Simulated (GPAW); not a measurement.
# ZrMoC2 (R-3m) in GPAW: single point with PBEsol

Aim: the single point of ZrMoC2 with PBEsol.

All numbers are computed with GPAW 26.7.0; they aren't measurements. Logs are shortened: lines on timing, memory, paths and dates and some standing lists are left out, and cuts for length are marked. The log counts tension as positive stress, the text compression.

## (1) The crystal as given

It takes space group R-3m (No. 166, trigonal). Conventional cell: a = 3.201 Å, b = 3.201 Å, c = 15.757 Å, α = 90.00°, β = 90.00°, γ = 120.00°. Mo (site symmetry -3m) has 6 C at 2.22 Å as nearest neighbours. Zr (site symmetry -3m) has 6 C at 2.32 Å as nearest neighbours. Around C (site symmetry 3m) lie 3 Mo at 2.22 Å and 3 Zr at 2.32 Å.

The cell comes from a database or a generator and needn't be the stable form of this composition.

## (2) Single point, PBEsol

The input, run.py:

```python
from ase import Atoms
from ase.dft.bandgap import bandgap
from ase.io import write
from ase.units import GPa
from gpaw import GPAW, PW, setup_paths

setup_paths.insert(0, '.')

atoms = Atoms(['Mo', 'Zr', 'C', 'C'],
              cell=[[1.6007210473, 0.9241767275, 5.2523521677],
                    [-1.6007210473, 0.9241767275, 5.2523521677],
                    [0.0, -1.8483534551, 5.2523521677]],
              scaled_positions=[[0.0, 0.0, 0.0],
                                [0.5, 0.5, 0.5],
                                [0.744359, 0.744359, 0.744359],
                                [0.255641, 0.255641, 0.255641]],
              pbc=True)

calc = GPAW(mode=PW(600),
            xc='PBEsol',
            kpts={'size': (8, 8, 8), 'gamma': True},
            occupations={'name': 'fermi-dirac', 'width': 0.05},
            nbands=33,
            maxiter=120,
            txt='gpaw.txt')
atoms.calc = calc
energy = atoms.get_potential_energy()
forces = atoms.get_forces()
stress = atoms.get_stress()
calc.write('gs.gpw')
write('result.traj', atoms)
print(f'Energy: {energy:.6f} eV')
print('Forces (eV/A):')
print(forces.round(4))
print('Stress (GPa):', (stress / GPa).round(3))
print('Fermi level:', round(calc.get_fermi_level(), 4), 'eV')
print(f'Gap: {bandgap(calc)[0]:.4f} eV, direct: {bandgap(calc, direct=True)[0]:.4f} eV')
```

Potentials or basis: PAW data sets generated in the run's folder for this functional, pw.

Launch:

```sh
gpaw-setup -f PBEsol C Mo Zr
OMP_NUM_THREADS=1 python run.py
```

gpaw.txt:

```text
__  _  _
 | _ |_)|_||  |
 |__||  | ||/\| - 26.7.0

Input parameters:
  mode=PW(ecut=600.0),
  kpts=MonkhorstPack(size=(8, 8, 8), gamma=True),
  maxiter=120,
  nbands=33,
  occupations=Occupations(name='fermi-dirac', width=0.05),
  xc=XC(name='PBEsol')

Diagonalizing LCAO Hamiltonian
Converting LCAO to pw mode

       C

       Zr

       C

       Mo

Atoms  # Å, Bohr magnetons
|   | symbol |         x |         y |         z |    initial magnetic moments |
|---|--------|-----------|-----------|-----------|-----------------------------|
| 0 |     Mo |  0.000000 |  0.000000 |  0.000000 | ( 0.0000,  0.0000,  0.0000) |
| 1 |     Zr |  0.000000 | -0.000000 |  7.878528 | ( 0.0000,  0.0000,  0.0000) |
| 2 |      C |  0.000000 | -0.000000 | 11.728907 | ( 0.0000,  0.0000,  0.0000) |
| 3 |      C | -0.000000 | -0.000000 |  4.028150 | ( 0.0000,  0.0000,  0.0000) |

Unit cell  # Å
| periodic |         x |         y |        z |  lengths |    angles |
|----------|-----------|-----------|----------|----------|-----------|
|      yes |  1.600721 |  0.924177 | 5.252352 | 5.568089 | 33.414442 |
|      yes | -1.600721 |  0.924177 | 5.252352 | 5.568089 | 33.414442 |
|      yes |  0.000000 | -1.848353 | 5.252352 | 5.568089 | 33.414442 |

Number of symmetries: 12
Symmetry operations  # r_c * U_cc + t_c -> r_c
|    | kind |            matrix            |
|----|------|------------------------------|
|  0 |  E   |  1, 0, 0,  0, 1, 0,  0, 0, 1 |
|  1 |  σ   |  1, 0, 0,  0, 0, 1,  0, 1, 0 |
|  2 |  σ   |  0, 1, 0,  1, 0, 0,  0, 0, 1 |
|  3 |  C3  |  0, 1, 0,  0, 0, 1,  1, 0, 0 |
|  4 |  C3  |  0, 0, 1,  1, 0, 0,  0, 1, 0 |
|  5 |  σ   |  0, 0, 1,  0, 1, 0,  1, 0, 0 |
|  6 |  C2  |  0, 0,-1,  0,-1, 0, -1, 0, 0 |
|  7 |  S6  |  0, 0,-1, -1, 0, 0,  0,-1, 0 |
|  8 |  S6  |  0,-1, 0,  0, 0,-1, -1, 0, 0 |
|  9 |  C2  |  0,-1, 0, -1, 0, 0,  0, 0,-1 |
| 10 |  C2  | -1, 0, 0,  0, 0,-1,  0,-1, 0 |
| 11 |  i   | -1, 0, 0,  0,-1, 0,  0, 0,-1 |

BZ-sampling:
  Number of BZ points: 512
  Number of IBZ points: 65

  Monkhorst-Pack size: [8, 8, 8]
  Monkhorst-Pack shift: [0.0625, 0.0625, 0.0625]

K-points  # in reciprocal-cell coordinates
|     |                                coordinates |     weight |
|-----|--------------------------------------------|------------|
|   0 | (  0.00000000,   0.00000000,   0.00000000) | 0.00195312 |
|   1 | (  0.12500000,   0.00000000,  -0.12500000) | 0.01171875 |
|   2 | (  0.12500000,   0.00000000,   0.00000000) | 0.01171875 |
|   3 | (  0.12500000,   0.12500000,  -0.12500000) | 0.01171875 |
|   4 | (  0.12500000,   0.12500000,   0.00000000) | 0.01171875 |
|   5 | (  0.12500000,   0.12500000,   0.12500000) | 0.00390625 |
|   6 | (  0.25000000,  -0.12500000,  -0.12500000) | 0.01171875 |
|   7 | (  0.25000000,   0.00000000,  -0.25000000) | 0.01171875 |
|   8 | (  0.25000000,   0.00000000,  -0.12500000) | 0.02343750 |
|   9 | (  0.25000000,   0.00000000,   0.00000000) | 0.01171875 |
| ... |                                            |            |
|  64 | (  0.50000000,   0.50000000,   0.50000000) | 0.00195312 |

Plane wave coefficients: 1573
Cutoff: 600.0 eV

Spin-components: 1 (collinear spins)
Bands:           33
Projectors:      22
Spin-degeneracy: 2
Datatype:        complex128

Parallelization:
  kpt:    1
  domain: 1
  band:   1

Density:
  Valence electrons: 34.0
  Components: 1
  Grid points: [32 32 32]
  Charge: 0.0  # |e|

Potential:
  Grid points: [32 32 32]

species:
  Mo:
    name:    Molybdenum
    Z:       42.0
    valence: 14
    core:    28
    charge:  0.0  # [|e|]
    compensation charges:
      type: gauss
      rc: 0.38  # [Å]
      lmax: 2
    cutoffs:
      filter: 2.16  # [Å]
      core: 1.42  # [Å]
    projectors
    | kind |    occ | energy [eV] | rcut [Å] |
    |------|--------|-------------|----------|
    |   4s |  2.000 |     -64.262 |    1.238 |
    |   5s |  1.000 |      -4.116 |    1.238 |
    |   4p |  6.000 |     -38.461 |    1.296 |
    |   5p |  0.000 |      -1.012 |    1.296 |
    |   4d |  5.000 |      -3.770 |    1.296 |
    |    d |        |      23.442 |    1.296 |

    Using partial waves for Mo as LCAO basis

  Zr:
    name:    Zirconium
    Z:       40.0
    valence: 12
    core:    28
    charge:  0.0  # [|e|]
    compensation charges:
      type: gauss
      rc: 0.40  # [Å]
      lmax: 2
    cutoffs:
      filter: 2.39  # [Å]
      core: 1.59  # [Å]
    projectors
    | kind |    occ | energy [eV] | rcut [Å] |
    |------|--------|-------------|----------|
    |   4s |  2.000 |     -54.429 |    1.323 |
    |   5s |  2.000 |      -4.463 |    1.323 |
    |   4p |  6.000 |     -32.434 |    1.334 |
    |   5p |  0.000 |      -1.454 |    1.334 |
    |   4d |  2.000 |      -3.613 |    1.244 |
    |    d |        |      23.598 |    1.244 |

    Using partial waves for Zr as LCAO basis

  C:
    name:    Carbon
    Z:       6.0
    valence: 4
    core:    2
    charge:  0.0  # [|e|]
    compensation charges:
      type: gauss
      rc: 0.20  # [Å]
      lmax: 2
    cutoffs:
      filter: 1.14  # [Å]
      core: 1.14  # [Å]
    projectors
    | kind |    occ | energy [eV] | rcut [Å] |
    |------|--------|-------------|----------|
    |   2s |  2.000 |     -13.648 |    0.635 |
    |   2p |  2.000 |      -5.232 |    0.635 |
    |    s |        |      13.563 |    0.635 |
    |    p |        |      21.979 |    0.635 |
    |    d |        |       0.000 |    0.635 |

    Using partial waves for C as LCAO basis

Reference energy: -209958.486045  # eV

eigensolver:
  PPCG
  Converge bands: occupied
  niter=2

density mixing:
  MSR1-Mixer
  Pratt-step length: 0.05
  Maximum mixing coefficient: 0.75
  Old densities: 10
  SVD Regularization: 0.005
  Good broyden scale: 1.0
  Trust region scale: 1.0
  Backstep threshold: 4.0
  History deletion threshold: 6.0
  Fourier metric: weight=20.0, sigma=0.015

occupation numbers:
  Fermi-Dirac:
    width: 0.0500  # eV

poisson solver:
  ecut: 4800.0  # eV

xc functional:
  name: PBEsol with 2 nearest neighbor stencil

convergence criteria:
- Maximum [total energy] change in last 3 cyles: 0.0005 eV / valence electron
- Maximum integral of absolute [dens]ity change: 0.0001 electrons / valence electron
- Maximum integral of absolute [eigenst]ate change: 4e-08 eV^2 / valence electron
maximum number of iterations: 120

SCF iterations
|iter     | |      energy | eigst |  dens |
|---------|-|-------------|-------|-------|
|iter:   1| |  -48.644449 | +0.33 |       |
|iter:   2| |  -45.709765 | -1.50 | -0.77 |
|iter:   3| |  -41.273796 | -0.79 | -0.85 |
|iter:   4| |  -41.261524 | -2.75 | -1.59 |
|iter:   5| |  -41.266204c| -2.94 | -1.78 |
|iter:   6| |  -41.266757c| -3.86 | -2.57 |
|iter:   7| |  -41.265427c| -4.40 | -2.64 |
|iter:   8| |  -41.265402c| -5.80 | -3.21 |
|iter:   9| |  -41.265405c| -7.15 | -3.97 |
|iter:  10| |  -41.265405c| -8.14c| -4.42c|

Converged in 10 steps
Energy contributions relative to reference atoms: (reference = -209958.486045)

Energy contributions:
  Kinetic:          -1.188398
  Coulomb:          -7.702490
  Zero:              0.096247
  External:          0.000000
  Xc:              -32.464778
  Entropy:          -0.011969
  Spinorbit:         0.000000
  ----------------------------
  Free energy:     -41.271389
  Extrapolated:    -41.265405

dipole moment: (0.000000, 0.000000, -59.261890)  # |e|*Ang

Fermi level: 12.405
Eigenvalues  # (at kpt = [0.000, 0.000, 0.000])
| band index |      eig [eV] | occ [0-2] |
|------------|---------------|-----------|
|          0 |       -49.467 |     2.000 |
|        ... |               |           |
|          8 |        -0.643 |     2.000 |
|          9 |         2.935 |     2.000 |
|         10 |         5.348 |     2.000 |
|         11 |         7.501 |     2.000 |
|         12 |         7.501 |     2.000 |
|         13 |        11.062 |     2.000 |
[... 8 lines left out ...]
|         22 |        15.260 |     0.000 |
|         23 |        16.015 |     0.000 |
|        ... |               |           |
|         32 |        34.491 |     0.000 |

No gap
No difference between direct/indirect transitions

Forces  # eV/Ang
|        x |        y |        z |
|----------|----------|----------|
|  0.00000 |  0.00000 | -0.00000 |  # Mo   0
| -0.00000 |  0.00000 |  0.00000 |  # Zr   1
|  0.00000 | -0.00000 |  0.08891 |  # C    2
| -0.00000 |  0.00000 | -0.08891 |  # C    3

Stress tensor  # eV/Ang^3
|        x |         y |        z |
|----------|-----------|----------|
| 0.064259 | -0.000000 | 0.000000 |
| 0.000000 |  0.064259 | 0.000000 |
| 0.000000 |  0.000000 | 0.066405 |

# Writing to gs.gpw (mode='')
```

Wall time 1.9 min (1 thread of Arm Neoverse V2, shared host); peak memory 0.29 GiB.

Results:

| Item | Value |
| --- | --- |
| Free energy | -41.2714 eV |
| Pressure | -10.4 GPa |
| Largest force | 0.089 eV/Å |
| Band gap on the k mesh | none (metal or under the smearing width) |

Forces on the atoms (eV/Å):
```
Mo   0.000  0.000  0.000
Zr   0.000  0.000  0.000
C    0.000  0.000  0.089
C    0.000  0.000 -0.089
```

Caveat: the cutoff is short for stress and forces, so pressures can be off by a GPa or more; the program warned that so skewed a cell can give wrong results.
